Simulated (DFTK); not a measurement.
# SiC (Moissanite 3C) (F-43m) in DFTK: further runs

Aim: see how the results for SiC (Moissanite 3C) move with the level of theory and the settings. Levels: LDA, BJ06, PBEsol, r2SCAN. Tasks: band structure.

Everything below comes from runs of DFTK 0.8.2. Logs are shortened: lines on timing, memory, paths and dates and some standing lists are left out, and cuts for length are marked.

**Experimental background.**

From “Insight into the structural, elastic and electronic properties of a new orthorhombic 6O-SiC polytype”, 2020, pmc:7200658, for a bulk crystal of SiC: band gap 2.4 eV (indirect).

The runs below are set against these values where they give the same quantity.

## 1. The structure

It takes space group F-43m (No. 216, cubic). Conventional cell: a = 4.358 Å, b = 4.358 Å, c = 4.358 Å, α = 90.00°, β = 90.00°, γ = 90.00°. Around Si (site symmetry -43m) lie 4 C at 1.89 Å. Around C (site symmetry -43m) lie 4 Si at 1.89 Å.

## 2. Band structure, LDA

run.jl

```julia
using DFTK
using PseudoPotentialData
using Unitful, UnitfulAtomic
using LinearAlgebra, Printf
include("save.jl")
disable_threading()

lines = readlines("SiC.cif")
tag(name) = parse(Float64, split(only(filter(startswith(name), lines)))[2])
a, b, c = tag.(["_cell_length_a", "_cell_length_b", "_cell_length_c"])
α, β, γ = deg2rad.(tag.(["_cell_angle_alpha", "_cell_angle_beta", "_cell_angle_gamma"]))
cx, cy  = cos(β), (cos(α) - cos(β) * cos(γ)) / sin(γ)
lattice = austrip(1u"Å") * [a b*cos(γ) c*cx; 0 b*sin(γ) c*cy; 0 0 c*sqrt(1 - cx^2 - cy^2)]
sites     = split.(lines[findlast(startswith("_atom_site_"), lines)+1:end])
symbols   = [Symbol(s[2]) for s in sites]
positions = [parse.(Float64, s[5:7]) for s in sites]
pseudopotentials = PseudoFamily("cp2k.nc.sr.lda.v0_1.largecore.gth")
elements = Dict(s => ElementPsp(s, pseudopotentials) for s in unique(symbols))
atoms    = [elements[s] for s in symbols]

build_model(lattice, positions; symmetries=true) =
    model_DFT(lattice, atoms, positions;
              functionals=LDA(),
              temperature=austrip(0.05u"eV"),
              smearing=Smearing.FermiDirac(),
              symmetries)
Ecut  = 57.0  # hartree
kgrid = [10, 10, 10]
tol   = 1e-6
to_GPa = ustrip(uconvert(u"GPa", 1u"hartree/bohr^3"))

model = build_model(lattice, positions)
basis = PlaneWaveBasis(model; Ecut, kgrid)
display(basis)
scfres = self_consistent_field(basis;
                               tol,
                               nbandsalg=AdaptiveBands(model; n_bands_converge=9))
display(scfres.energies)
@printf "Fermi level: %.6f eV\n" ustrip(auconvert(u"eV", something(scfres.εF, NaN)))
forces = compute_forces_cart(scfres)
println("Forces (eV/Å)")
for (s, f) in zip(symbols, forces)
    @printf "%-3s %12.6f %12.6f %12.6f\n" s ustrip.(auconvert.(u"eV/Å", f))...
end
stress = compute_stresses_cart(scfres)
println("Stress (GPa)")
display(round.(stress * to_GPa; digits=4))
println("Levels at the first k-point (eV): ", round.(ustrip.(auconvert.(u"eV", scfres.eigenvalues[1][1:scfres.n_bands_converge])); digits=4))
save_scf!(scfres; forces, stress)

points = Dict("G" => [0.0, 0.0, 0.0], "K" => [0.375, 0.375, 0.75], "L" => [0.5, 0.5, 0.5], "U" => [0.625, 0.25, 0.625], "W" => [0.5, 0.25, 0.75], "X" => [0.5, 0.0, 0.5])
segments = [("G", "X", 7), ("X", "W", 4), ("W", "K", 3), ("K", "G", 7), ("G", "L", 6), ("L", "U", 4), ("U", "W", 3), ("W", "L", 5), ("L", "K", 4), ("U", "X", 3)]
kcoords = vcat([[points[a] + t * (points[b] - points[a]) for t in range(0, 1, n)] for (a, b, n) in segments]...)
bands = compute_bands(scfres, ExplicitKpoints(kcoords); n_bands=11, tol=1e-5)
for (k, ε) in zip(bands.basis.kpoints, bands.eigenvalues)
    @printf "%d %8.4f %8.4f %8.4f " k.spin k.coordinate...
    println(join([@sprintf("%9.4f", e) for e in ustrip.(auconvert.(u"eV", ε .- scfres.εF))]))
end
results["band_energies"] = rows(bands.eigenvalues); results["band_kpoints"] = rows(kcoords)
```

SiC.cif

```cif
data_SiC
_cell_length_a 3.08157135
_cell_length_b 3.08157135
_cell_length_c 3.08157135
_cell_angle_alpha 60.00000000
_cell_angle_beta 60.00000000
_cell_angle_gamma 60.00000000
_space_group_name_H-M_alt 'P1'
_space_group_name_Hall 'P 1'
_space_group_IT_number 1
loop_
_space_group_symop_operation_xyz
'x,y,z'
loop_
_atom_site_label
_atom_site_type_symbol
_atom_site_symmetry_multiplicity
_atom_site_Wyckoff_symbol
_atom_site_fract_x
_atom_site_fract_y
_atom_site_fract_z
_atom_site_occupancy
Si1 Si 1 a 0.0000000000 0.0000000000 0.0000000000 1
C1 C 1 a 0.7500000000 0.7500000000 0.7500000000 1
```

Potentials or basis: cp2k.nc.sr.lda.v0_1.largecore.gth (LDA, GTH).

Command:

```console
julia --threads=1 run.jl  # save.jl only writes the numbers to a file and isn't shown; printed stress counts tension as positive; times include loading and compiling
```

The program printed:

```text
PlaneWaveBasis discretization:

    Ecut                 : 57.0 Ha
    fft_size             : (45, 45, 45), 91125 total points
    kgrid                : MonkhorstPack([10, 10, 10])
    num.   red. kpoints  : 1000
    num. irred. kpoints  : 73

    Discretized Model(lda_x+lda_c_pw, 3D):
        lattice (in Bohr)    : [5.82333   , 2.91166   , 2.91166   ]
                               [0         , 5.04315   , 1.68105   ]
                               [0         , 0         , 4.75473   ]
        unit cell volume     : 139.64 Bohr³

        atoms                : CSi
        pseudopot. family    : PseudoFamily("cp2k.nc.sr.lda.v0_1.largecore.gth")

        num. electrons       : 8
        spin polarization    : none
        temperature          : 0.0018375 Ha
        smearing             : DFTK.Smearing.FermiDirac()

        terms                : Kinetic()
                               AtomicLocal()
                               AtomicNonlocal()
                               Ewald(nothing)
                               PspCorrection()
                               Hartree()
                               Xc(lda_x, lda_c_pw)
                               Entropy()
n     Energy            log10(ΔE)   log10(Δρ)   Diag   Δtime
---   ---------------   ---------   ---------   ----   ------
  1   -9.640150363009                   -0.57    4.9    25.8s
  2   -9.702120677636       -1.21       -1.22    2.3    23.6s
  3   -9.704386320902       -2.64       -1.90    2.5    15.5s
  4   -9.704398430438       -4.92       -2.73    2.0    15.8s
  5   -9.704401297806       -5.54       -3.74    2.3    18.7s
  6   -9.704401364340       -7.18       -4.41    3.3    22.0s
  7   -9.704401364600       -9.59       -5.05    2.2    21.3s
  8   -9.704401364698      -10.01       -5.84    2.3    18.9s
  9   -9.704401364700      -11.59       -6.73    2.7    16.9s
Energy breakdown (in Ha):
    Kinetic             6.0924285
    AtomicLocal         -4.3567088
    AtomicNonlocal      1.1882434
    Ewald               -10.4656109
    PspCorrection       -0.2948361
    Hartree             1.1602913
    Xc                  -3.0282088
    Entropy             -0.0000000

    total               -9.704401364700
Fermi level: 10.914548 eV
Forces (eV/Å)
Si     -0.000000    -0.000000    -0.000000
C      -0.000000     0.000000     0.000000
Stress (GPa)
3×3 StaticArraysCore.SMatrix{3, 3, Float64, 9} with indices SOneTo(3)×SOneTo(3):
  7.1988  -0.0     -0.0
  0.0      7.1988  -0.0
 -0.0     -0.0      7.1988
Levels at the first k-point (eV): [-5.0823, 10.2435, 10.2435, 10.2435, 16.5187, 17.4332, 17.4332, 17.4332, 24.7269]
1   0.0000   0.0000   0.0000  -15.9968  -0.6711  -0.6711  -0.6711   5.6042   6.5186   6.5186   6.5186  13.8124  13.8124  15.2162
1   0.0833   0.0000   0.0833  -15.8151  -1.1996  -1.0125  -1.0125   5.8670   6.2293   7.0166   7.0166  11.9136  14.0146  15.9210
1   0.1667   0.0000   0.1667  -15.2748  -2.4294  -1.7829  -1.7829   4.7739   6.6127   8.2353   8.2353  10.1129  14.6171  17.7815
1   0.2500   0.0000   0.2500  -14.3921  -3.9677  -2.6096  -2.6096   3.3154   5.5661   9.7533   9.7533  10.7329  15.6034  19.6623
1   0.3333   0.0000   0.3333  -13.2051  -5.6810  -3.2858  -3.2858   1.9291   4.4118  11.2932  11.2932  12.1817  16.9250  21.1585
1   0.4167   0.0000   0.4167  -11.8248  -7.4242  -3.7178  -3.7178   0.9919   3.7311  12.5842  12.5842  13.3762  18.4061  21.5281
1   0.5000   0.0000   0.5000  -10.8944  -8.4879  -3.8655  -3.8655   0.6711   3.5092  13.1401  13.1401  13.8439  19.2671  21.2183
1   0.5000   0.0000   0.5000  -10.8944  -8.4879  -3.8655  -3.8655   0.6711   3.5092  13.1401  13.1401  13.8439  19.2671  21.2183
1   0.5000   0.0833   0.5833  -10.8377  -8.3451  -4.3389  -4.3196   1.5172   4.3143  12.1472  13.1565  13.2523  17.9205  20.4172
1   0.5000   0.1667   0.6667  -10.7154  -7.9772  -5.1987  -5.0701   3.2858   6.2723  10.0554  11.3283  13.2807  16.8781  20.0519
1   0.5000   0.2500   0.7500  -10.6491  -7.7094  -5.6843  -5.3793   4.4843   8.6034   8.7018   8.9444  13.3297  16.6026  19.9653
1   0.5000   0.2500   0.7500  -10.6491  -7.7094  -5.6843  -5.3793   4.4843   8.6034   8.7018   8.9444  13.3297  16.6026  19.9653
1   0.4375   0.3125   0.7500  -10.7926  -7.8483  -6.0639  -4.2536   3.4961   7.2606   9.6797  10.7898  12.8243  16.0282  20.3457
1   0.3750   0.3750   0.7500  -10.8913  -7.9579  -6.2384  -3.2733   2.3879   6.9592  11.0361  11.6061  12.1552  15.1484  20.7325
1   0.3750   0.3750   0.7500  -10.8913  -7.9579  -6.2384  -3.2733   2.3879   6.9592  11.0361  11.6061  12.1552  15.1484  20.7325
1   0.3125   0.3125   0.6250  -11.6405  -7.5339  -6.1246  -2.6122   3.4843   8.6081   9.4970  10.2168  12.5015  13.0880  20.3065
1   0.2500   0.2500   0.5000  -12.9481  -6.5770  -5.0302  -1.8598   4.7779   8.0090   8.2670   9.0113  11.5280  14.5456  18.8990
1   0.1875   0.1875   0.3750  -14.2127  -5.1075  -3.6116  -1.2123   5.9976   7.1072   7.4757   8.2363  10.7084  14.2716  18.1710
1   0.1250   0.1250   0.2500  -15.1880  -3.3337  -2.1755  -0.8305   6.3265   6.5382   6.9808   8.0479  10.9762  12.9408  16.8768
1   0.0625   0.0625   0.1250  -15.7926  -1.5676  -1.0798  -0.6944   5.9578   6.4550   6.6444   7.1400  12.3694  13.2076  15.7799
1   0.0000   0.0000   0.0000  -15.9968  -0.6711  -0.6711  -0.6711   5.6042   6.5186   6.5186   6.5186  13.8124  13.8124  15.2162
1   0.0000   0.0000   0.0000  -15.9968  -0.6711  -0.6711  -0.6711   5.6042   6.5186   6.5186   6.5186  13.8124  13.8124  15.2162
1   0.1000   0.1000   0.1000  -15.8008  -1.6679  -0.8058  -0.8058   5.8162   6.7605   6.7605   6.8081  12.8555  12.8555  15.3238
1   0.2000   0.2000   0.2000  -15.2209  -3.7769  -1.1147  -1.1147   5.4732   7.1244   7.1244   8.0094  12.1783  12.1783  14.5194
1   0.3000   0.3000   0.3000  -14.2905  -6.0905  -1.4322  -1.4322   5.0544   7.0068   7.0068   8.9659  12.9606  12.9606  14.2186
1   0.4000   0.4000   0.4000  -13.1306  -8.1599  -1.6519  -1.6519   4.7830   6.6442   6.6442   9.2575  14.7497  14.8351  14.8351
1   0.5000   0.5000   0.5000  -12.3771  -9.2275  -1.7288  -1.7288   4.6922   6.4808   6.4808   9.2665  15.1878  16.3631  16.3631
1   0.5000   0.5000   0.5000  -12.3771  -9.2275  -1.7288  -1.7288   4.6922   6.4808   6.4808   9.2665  15.1878  16.3631  16.3631
1   0.5417   0.4167   0.5417  -12.1496  -8.9807  -2.9490  -2.0698   4.7197   6.4091   7.2991  10.1590  14.1173  15.6198  16.6151
1   0.5833   0.3333   0.5833  -11.5233  -8.3124  -5.1740  -2.7400   3.3537   8.0244   9.2542  10.1722  12.6994  14.7525  19.2435
1   0.6250   0.2500   0.6250  -10.8913  -7.9579  -6.2384  -3.2733   2.3879   6.9592  11.0361  11.6061  12.1552  15.1484  20.7325
1   0.6250   0.2500   0.6250  -10.8913  -7.9579  -6.2384  -3.2733   2.3879   6.9592  11.0361  11.6061  12.1552  15.1484  20.7325
1   0.5625   0.2500   0.6875  -10.7926  -7.8483  -6.0639  -4.2536   3.4961   7.2606   9.6797  10.7898  12.8243  16.0282  20.3457
1   0.5000   0.2500   0.7500  -10.6491  -7.7094  -5.6843  -5.3793   4.4843   8.6034   8.7018   8.9444  13.3297  16.6026  19.9653
1   0.5000   0.2500   0.7500  -10.6491  -7.7094  -5.6843  -5.3793   4.4843   8.6034   8.7018   8.9444  13.3297  16.6026  19.9653
1   0.5000   0.3125   0.6875  -11.0478  -7.8595  -5.7363  -4.2655   4.4022   7.4822   9.1778  10.2114  12.4605  15.8807  20.2686
1   0.5000   0.3750   0.6250  -11.7191  -8.5162  -4.3812  -2.9401   4.5079   6.5186   9.3454  10.1700  12.5612  15.4075  18.3821
1   0.5000   0.4375   0.5625  -12.2058  -9.0417  -2.6557  -2.0265   4.9842   6.0010   7.2316  10.0390  14.3489  15.7501  16.4871
1   0.5000   0.5000   0.5000  -12.3771  -9.2275  -1.7288  -1.7288   4.6922   6.4808   6.4808   9.2665  15.1878  16.3631  16.3631
1   0.5000   0.5000   0.5000  -12.3771  -9.2275  -1.7288  -1.7288   4.6922   6.4808   6.4808   9.2665  15.1878  16.3631  16.3631
1   0.4583   0.4583   0.5833  -12.1496  -8.9807  -2.9490  -2.0698   4.7197   6.4091   7.2991  10.1590  14.1173  15.6198  16.6151
1   0.4167   0.4167   0.6667  -11.5233  -8.3124  -5.1740  -2.7400   3.3537   8.0244   9.2542  10.1722  12.6994  14.7525  19.2435
1   0.3750   0.3750   0.7500  -10.8913  -7.9579  -6.2384  -3.2733   2.3879   6.9592  11.0361  11.6061  12.1552  15.1484  20.7325
1   0.6250   0.2500   0.6250  -10.8913  -7.9579  -6.2384  -3.2733   2.3879   6.9592  11.0361  11.6061  12.1552  15.1484  20.7325
1   0.5625   0.1250   0.5625  -10.8403  -8.3293  -4.9106  -3.7127   1.4009   4.4959  12.4884  12.6996  13.2510  17.5100  20.6874
1   0.5000   0.0000   0.5000  -10.8944  -8.4879  -3.8655  -3.8655   0.6711   3.5092  13.1401  13.1401  13.8439  19.2671  21.2183
```

It took 5 min on 1 thread of AMD EPYC (Zen 3), shared host; peak memory 1.9 GiB.

What came out:

* Free energy: -264.0702 eV
* Pressure: -7.2 GPa
* Band gap on the k mesh: 1.34 eV, indirect (least direct gap 4.54 eV)
* Band gap along the path: 1.34 eV, indirect (least direct gap 4.54 eV)

Levels at the corners of the path, in eV from the valence-band top:
```
point  band 1  band 2  band 3  band 4  band 5  band 6  band 7  band 8  band 9
    Γ  -15.33    0.00    0.00    0.00    6.28    7.19    7.19    7.19   14.48
    X  -10.22   -7.82   -3.19   -3.19    1.34    4.18   13.81   13.81   14.52
    W   -9.98   -7.04   -5.01   -4.71    5.16    9.27    9.37    9.62   14.00
    K  -10.22   -7.29   -5.57   -2.60    3.06    7.63   11.71   12.28   12.83
    Γ  -15.33    0.00    0.00    0.00    6.28    7.19    7.19    7.19   14.48
    L  -11.71   -8.56   -1.06   -1.06    5.36    7.15    7.15    9.94   15.86
    U  -10.22   -7.29   -5.57   -2.60    3.06    7.63   11.71   12.28   12.83
    W   -9.98   -7.04   -5.01   -4.71    5.16    9.27    9.37    9.62   14.00
    L  -11.71   -8.56   -1.06   -1.06    5.36    7.15    7.15    9.94   15.86
    K  -10.22   -7.29   -5.57   -2.60    3.06    7.63   11.71   12.28   12.83
    U  -10.22   -7.29   -5.57   -2.60    3.06    7.63   11.71   12.28   12.83
    X  -10.22   -7.82   -3.19   -3.19    1.34    4.18   13.81   13.81   14.52
```

Caveat: GTH potentials come without recommended cutoffs, and this one wasn't checked for convergence.

## 3. Band structure, BJ06

run.jl, as its differences from that of step 2:

```diff
@@ -16,3 +16,3 @@
 positions = [parse.(Float64, s[5:7]) for s in sites]
-pseudopotentials = PseudoFamily("cp2k.nc.sr.lda.v0_1.largecore.gth")
+pseudopotentials = PseudoFamily("cp2k.nc.sr.pbe.v0_1.semicore.gth")
 elements = Dict(s => ElementPsp(s, pseudopotentials) for s in unique(symbols))
@@ -22,3 +22,3 @@
     model_DFT(lattice, atoms, positions;
-              functionals=LDA(),
+              functionals=[:mgga_x_tb09, :lda_c_pw],
               temperature=austrip(0.05u"eV"),
@@ -26,4 +26,4 @@
               symmetries)
-Ecut  = 57.0  # hartree
-kgrid = [10, 10, 10]
+Ecut  = 76.0  # hartree
+kgrid = [8, 8, 8]
 tol   = 1e-6
@@ -39,12 +39,4 @@
 @printf "Fermi level: %.6f eV\n" ustrip(auconvert(u"eV", something(scfres.εF, NaN)))
-forces = compute_forces_cart(scfres)
-println("Forces (eV/Å)")
-for (s, f) in zip(symbols, forces)
-    @printf "%-3s %12.6f %12.6f %12.6f\n" s ustrip.(auconvert.(u"eV/Å", f))...
-end
-stress = compute_stresses_cart(scfres)
-println("Stress (GPa)")
-display(round.(stress * to_GPa; digits=4))
 println("Levels at the first k-point (eV): ", round.(ustrip.(auconvert.(u"eV", scfres.eigenvalues[1][1:scfres.n_bands_converge])); digits=4))
-save_scf!(scfres; forces, stress)
+save_scf!(scfres)
```

SiC.cif is that of step 2.

Potentials or basis: cp2k.nc.sr.pbe.v0_1.semicore.gth (PBE, GTH).

Command:

```console
julia --threads=1 run.jl  # save.jl only writes the numbers to a file and isn't shown; printed stress counts tension as positive; times include loading and compiling
```

It took 12 min on 1 thread of AMD EPYC (Zen 3), shared host; peak memory 1.9 GiB.

The run converged. Its results:

| Item | Value |
| --- | --- |
| Band gap on the k mesh | 1.62 eV, indirect (least direct gap 4.79 eV) |
| Band gap along the path | 1.62 eV, indirect (least direct gap 4.79 eV) |

Levels at the corners of the path, in eV from the valence-band top:
```csv
point,band 2,band 3,band 4,band 5,band 6,band 7
Γ,0.00,0.00,0.00,6.83,7.77,7.77
X,-7.65,-3.17,-3.17,1.62,4.57,15.15
W,-6.80,-5.04,-4.62,5.51,9.80,9.98
K,-7.09,-5.54,-2.58,3.39,8.10,12.57
Γ,0.00,0.00,0.00,6.83,7.77,7.77
L,-8.46,-1.04,-1.04,5.92,7.56,7.56
U,-7.09,-5.54,-2.58,3.39,8.10,12.57
W,-6.80,-5.04,-4.62,5.51,9.80,9.98
L,-8.46,-1.04,-1.04,5.92,7.56,7.56
K,-7.09,-5.54,-2.58,3.39,8.10,12.57
U,-7.09,-5.54,-2.58,3.39,8.10,12.57
X,-7.65,-3.17,-3.17,1.62,4.57,15.15
```

Caveat: the program leaves the constant c of mgga_x_tb09 at 1, so the potential is Becke-Johnson's (BJ06) and not Tran and Blaha's, with levels but no total energy; GTH potentials come without recommended cutoffs, and this one wasn't checked for convergence; the program warned that the kinetic-energy density falls under its von Weizsäcker bound, which can give unphysical results; the potentials were made for another functional, which shifts forces and pressure.

## 4. Band structure, PBEsol

run.jl, as its differences from that of step 3:

```diff
@@ -7,12 +7,8 @@
 
-lines = readlines("SiC.cif")
-tag(name) = parse(Float64, split(only(filter(startswith(name), lines)))[2])
-a, b, c = tag.(["_cell_length_a", "_cell_length_b", "_cell_length_c"])
-α, β, γ = deg2rad.(tag.(["_cell_angle_alpha", "_cell_angle_beta", "_cell_angle_gamma"]))
-cx, cy  = cos(β), (cos(α) - cos(β) * cos(γ)) / sin(γ)
-lattice = austrip(1u"Å") * [a b*cos(γ) c*cx; 0 b*sin(γ) c*cy; 0 0 c*sqrt(1 - cx^2 - cy^2)]
-sites     = split.(lines[findlast(startswith("_atom_site_"), lines)+1:end])
-symbols   = [Symbol(s[2]) for s in sites]
-positions = [parse.(Float64, s[5:7]) for s in sites]
-pseudopotentials = PseudoFamily("cp2k.nc.sr.pbe.v0_1.semicore.gth")
+lines     = readlines("SiC.xyz")
+cell_ang  = reshape(parse.(Float64, split(match(r"Lattice=\"([^\"]+)\"", lines[2])[1])), 3, 3)
+lattice   = austrip(1u"Å") * cell_ang
+symbols   = [Symbol(split(l)[1]) for l in lines[3:end]]
+positions = [round.(cell_ang \ parse.(Float64, split(l)[2:4]); digits=9) for l in lines[3:end]]
+pseudopotentials = PseudoFamily("cp2k.nc.sr.pbe.v0_1.largecore.gth")
 elements = Dict(s => ElementPsp(s, pseudopotentials) for s in unique(symbols))
@@ -22,3 +18,3 @@
     model_DFT(lattice, atoms, positions;
-              functionals=[:mgga_x_tb09, :lda_c_pw],
+              functionals=PBEsol(),
               temperature=austrip(0.05u"eV"),
@@ -26,4 +22,4 @@
               symmetries)
-Ecut  = 76.0  # hartree
-kgrid = [8, 8, 8]
+Ecut  = 58.0  # hartree
+kgrid = [10, 10, 10]
 tol   = 1e-6
@@ -39,4 +35,12 @@
 @printf "Fermi level: %.6f eV\n" ustrip(auconvert(u"eV", something(scfres.εF, NaN)))
+forces = compute_forces_cart(scfres)
+println("Forces (eV/Å)")
+for (s, f) in zip(symbols, forces)
+    @printf "%-3s %12.6f %12.6f %12.6f\n" s ustrip.(auconvert.(u"eV/Å", f))...
+end
+stress = compute_stresses_cart(scfres)
+println("Stress (GPa)")
+display(round.(stress * to_GPa; digits=4))
 println("Levels at the first k-point (eV): ", round.(ustrip.(auconvert.(u"eV", scfres.eigenvalues[1][1:scfres.n_bands_converge])); digits=4))
-save_scf!(scfres)
+save_scf!(scfres; forces, stress)
```

SiC.xyz

```xyz
2
Lattice="0.0000000000 2.1790000000 2.1790000000 2.1790000000 0.0000000000 2.1790000000 2.1790000000 2.1790000000 0.0000000000" Properties=species:S:1:pos:R:3 pbc="T T T"
Si     0.0000000000      0.0000000000      0.0000000000
C      3.2685000000      3.2685000000      3.2685000000
```

Potentials or basis: cp2k.nc.sr.pbe.v0_1.largecore.gth (PBE, GTH).

Command:

```console
julia --threads=1 run.jl  # save.jl only writes the numbers to a file and isn't shown; printed stress counts tension as positive; times include loading and compiling
```

It took 6.5 min on 1 thread of Intel Xeon at 2.50GHz (Skylake/Cascade Lake), shared host; peak memory 1.9 GiB.

Results (log left out):

```
Free energy             : -262.1342 eV
Band gap on the k mesh  : 1.22 eV, indirect (least direct gap 4.42 eV)
Band gap along the path : 1.22 eV, indirect (least direct gap 4.42 eV)
```

Levels at the corners of the path, in eV from the valence-band top:
```tsv
point	band 2	band 3	band 4	band 5	band 6	band 7
Γ	0.00	0.00	0.00	6.15	7.26	7.26
X	-7.82	-3.20	-3.20	1.22	4.17	13.95
W	-7.02	-5.05	-4.75	5.11	9.37	9.38
K	-7.29	-5.61	-2.60	2.98	7.65	11.77
Γ	0.00	0.00	0.00	6.15	7.26	7.26
L	-8.60	-1.05	-1.05	5.34	7.15	7.15
U	-7.29	-5.61	-2.60	2.98	7.65	11.77
W	-7.02	-5.05	-4.75	5.11	9.37	9.38
L	-8.60	-1.05	-1.05	5.34	7.15	7.15
K	-7.29	-5.61	-2.60	2.98	7.65	11.77
U	-7.29	-5.61	-2.60	2.98	7.65	11.77
X	-7.82	-3.20	-3.20	1.22	4.17	13.95
```

Caveat: the cutoff is short for these potentials, so energies and forces aren't converged, fitted volumes are rough and the log's stress (off by 3 to 10 GPa or more in trials) isn't used; the potentials were made for another functional, which shifts forces and pressure.

(Part 1 of 2 ends here.)
